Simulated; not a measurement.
## In₂O₃: energy along a strain

In₂O₃, R-3c, a = 5.508 Å, c = 14.560 Å. This isn't the usual stable structure of the compound. The program: r2SCAN, PAW, 500 eV, Γ-centred 6×6×6 mesh on 10 atoms, Gaussian smearing 0.05 eV; no spin polarisation. Cell vectors (Å): 2.754 1.590 4.853; -2.754 1.590 4.853; 0.000 -3.180 4.853. The cell is strained by x per cent times the pattern (0 1 0 0 0 0) in the order xx yy zz yz xz xy (engineering shears), with fractional coordinates held. y is the free energy over the start, V0 = 12.751 Å³/atom. Points with a strain past 8.5 % were computed too (5) and aren't used here.

| x (%) | y (meV/atom) |
| --- | --- |
| -7.50 | ? |
| -3.75 | 19.87 |
| 0.00 | 0.00 |
| 3.75 | 16.65 |
| 7.50 | 61.13 |

Task: Fit y = c2 x² + c3 x³ to the other rows, get the stiffness along the pattern, and predict the missing energy.

Result: Least squares on the rows shown. y = 1.3019 x² − 0.028736 x³. The clamped-ion stiffness p·C·p = 2 × 13.02 eV × 160.2 / 12.751 Å³ = 327 GPa, which is C22 in these axes. At x = -7.50 the fit asked for gives 85.35 meV/atom. The run gave 86.75 meV/atom, so the fit is 1.40 meV/atom too low, 1.6 % of the span of the series, against an rms of 0.09 meV/atom on the fitted rows. The row lies outside the fitted range. With a term in x⁴ added, a fit to the same known rows (none to spare) predicts 86.89 meV/atom, so most of the miss is curvature that the known rows already hold.

Cost: 10 runs of about 6.1 core-minutes in all, on Intel Xeon Platinum 8488C (Sapphire Rapids) (shared hosts).